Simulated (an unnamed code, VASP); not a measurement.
This is a calculation of Pd for the unnamed code.

File input.yaml:

```yaml
crystal:
  lattice:
    - [0.0, 1.9846763588, 1.9846763588]
    - [1.9846763588, 0.0, 1.9846763588]
    - [1.9846763588, 1.9846763588, 0.0]
  atoms:
    - { symbol: Pd, position: [0.0, 0.0, 0.0] }
hamiltonian:
  xc: r2scan
  pseudopotentials: { kind: paw }
  dispersion: rvv10
kpoints:
  mp_grid: { grid: [12, 12, 12] }
scf:
  occupations: { method: fermi_dirac, width: 0.05 }
output:
  forces: true
  stress: true
  eigenvalues: true
```

Potentials or basis: unnamed-code PAW.

Launch:

```console
$ dft run input.yaml --threads 2 --pin off --max-ram 5120MiB --backend cpu --events-out ev --progress --plain --runs-dir out
```

Question: Set up the same calculation for VASP 6.6.1. Potentials there: VASP PAW PBE potentials, release 64 (Pd).

Answer: As run (the cutoff follows the program's own potentials):

Contents of POSCAR:

```
Pd
1.0
    0.0000000000      1.9846763588      1.9846763588
    1.9846763588      0.0000000000      1.9846763588
    1.9846763588      1.9846763588      0.0000000000
Pd
1
Direct
    0.0000000000      0.0000000000      0.0000000000
```

The input INCAR.step1:

```
  PREC = Accurate
  ENCUT = 520
  ISMEAR = -1
  SIGMA = 0.05
  LREAL = F
  LASPH = T
  NELM = 60
  NBANDS = 11
  GGA = PE
  ALGO = Normal
  EDIFF = 1E-4
  LWAVE = T
  LCHARG = F
```

INCAR.step2

```
  PREC = Accurate
  ENCUT = 520
  EDIFF = 1E-7
  ISMEAR = -1
  SIGMA = 0.05
  LREAL = F
  LASPH = T
  NELM = 60
  ALGO = Normal
  ISIF = 2
  LWAVE = F
  LCHARG = T
  METAGGA = R2SCAN
  LMIXTAU = T
  LUSE_VDW = T
  IVDW_NL = 2
  BPARAM = 11.95
  CPARAM = 0.0093
  LELF = T
  LVHAR = T
  NBANDS = 11
  ISTART = 1
```

Contents of KPOINTS:

```
Automatic mesh
0
Gamma
  12 12 12
```

Potentials or basis: VASP PAW PBE potentials, release 64 (Pd).

The run is started by

```console
$ cat potpaw_PBE.64/Pd/POTCAR > POTCAR
$ cp INCAR.step1 INCAR
$ mpirun -np 1 vasp_std > vasp.out
$ cp INCAR.step2 INCAR
$ mpirun -np 1 vasp_std > vasp.out
```

Both were run:

|  | VASP | unnamed code | unnamed code less VASP |
| --- | --- | --- | --- |
| gap on the k mesh at the Fermi level (eV) | none | none | - |
| pressure (GPa) | -9.4 | -10.3 | -0.88 |

A gap of «none» marks a metal or a gap that the smearing closes. The two sets of potentials don't hold the same shells in valence.

Caveats: pairwise dispersion overbinds metals, which lowers pressure and volume; the PAW data sets were made with another functional, which shifts forces and pressure a little (VASP); the PAW data sets come from PBE, with cores solved anew for the run's functional, which leaves a small shift of forces and pressure (unnamed code).

Cost of the runs:

- unnamed code: 1.4 s of wall time on 2 threads of an Intel Xeon Platinum 8488C (Sapphire Rapids), started by `dft run input.yaml --threads 2 --pin off --max-ram 5120MiB --backend cpu --events-out ev --progress --plain --runs-dir out`.

Each run was timed once on a host shared with other jobs, which can slow it. A run may also have computed things that aren't shown. The unnamed code was a development build.
